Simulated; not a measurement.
## Equation of state of TePd

A database entry relaxed whole under r2SCAN (P6_3/mmc):

```xyz
4
Lattice="4.1843 0.0000 0.0000 -2.0922 3.6237 0.0000 0.0000 0.0000 5.7411" Properties=species:S:1:pos:R:3 pbc="T T T"
Te    0.0000    2.4158    1.4353
Te    2.0922    1.2079    4.3059
Pd    0.0000    0.0000    0.0000
Pd    0.0000    0.0000    2.8706
```

The cell was scaled uniformly, its shape held, and the atoms relaxed at each volume with plane-wave PAW DFT (r2SCAN, 500 eV, 9×9×6 Γ-centred mesh, fermi-dirac occupations of width 0.100 eV; no spin, no spin-orbit coupling). One row is withheld.

| volume (Å³/atom) | energy over the lowest (meV/atom) | pressure (GPa) |
| --- | --- | --- |
| 20.457 | 28.2 | 7.56 |
| 20.892 | ? | ? |
| 21.328 | 2.7 | 2.22 |
| 21.763 | 0.0 | 0.01 |
| 22.198 | 3.0 | -1.95 |
| 22.633 | 10.9 | -3.68 |
| 23.069 | 23.3 | -5.20 |

Question: Fit the pressures of the other rows to the third-order Birch-Murnaghan form.

Answer: With f = [(V₀/V)^(2/3) − 1]/2 and P = 3B₀f(1 + 2f)^(5/2)[1 + 3(B₀′ − 4)f/2], least squares gives V₀ = 21.76 Å³ an atom, B₀ = 104 GPa and B₀′ = 5.2; the rows miss the fit by less than 0.01 GPa. The slope of the energies differs from these pressures by 0.09 GPa, since they are taken to zero smearing while pressures follow the free energy.

Question: What does the withheld row hold?

Answer: The fit gives 4.72 GPa at 20.892 Å³; the run gave 4.73 GPa and 11.8 meV an atom.

Caveats: the shape of the cell was held, so B₀ is an upper bound where the axes differ in stiffness; 0 K, fixed nuclei; the symmetry was kept, and this need not be the phase that is stable at 0 K; one mesh for all volumes; pressure is positive in compression.

Timing: 8 timed runs behind this (inputs of 4 atoms) took 8.8 to 19 s of wall time each (median 9.4 s), on 2 threads of AMD EPYC 9R45 (Zen 5). Launch command: `dft run input.yaml --threads 2 --pin off --max-ram 5632MiB --backend cpu --events-out ev --progress --plain --runs-dir out`. The hosts were shared, so the times are rough. The program was a development build.
